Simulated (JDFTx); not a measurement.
The system is Th.

```
Th
1.0
    -2.05500    2.05500    2.05500
     2.05500   -2.05500    2.05500
     2.05500    2.05500   -2.05500
Th
1
Cartesian
  0.0000 0.0000 0.0000
```

This isn't the form of Th at room conditions, which is fcc.

Base run:

```yaml
Program: JDFTx 1.7.0 (patched build)
Functional: PBEsol
Potentials_or_basis: unnamed-code-NC-SR-PBE with smoothed tails
Cutoff: 952 eV
Density_cutoff: 3810 eV
k_mesh: 9 × 9 × 9
Occupations: fermi-dirac, width 0.05 eV
Spin: no spin polarisation
```

Its results: band gap on the k mesh none (metal or under the smearing width); pressure -6.3 GPa.

Question: After a change of settings the same cell gave: band gap on the k mesh none (metal or under the smearing width); pressure -7.6 GPa. Which change was it?
A. functional from PBEsol to LDA
B. functional from PBEsol to BLYP
C. functional from PBEsol to PBE
D. functional from PBEsol to AM05

Answer: A.

LDA binds more tightly than PBEsol, so the same cell stands under less pressure.

Caveats: the potentials were made for another functional, which shifts forces and pressure; spin-orbit coupling is left out, which moves the levels of the heavy elements.

Run times: 8 timed runs behind this needed 2.3 to 4.4 min of wall time each (median 3.8 min), on one thread of Arm Neoverse N1 or Arm Neoverse V1. For example: PBE single point (2 runs), 2.3 to 4 min each; LDA single point, 3.8 min; AM05 single point, 3.8 min; BLYP single point, 4.4 min. This isn't a like-for-like benchmark. The hosts were shared, so the times are rough.
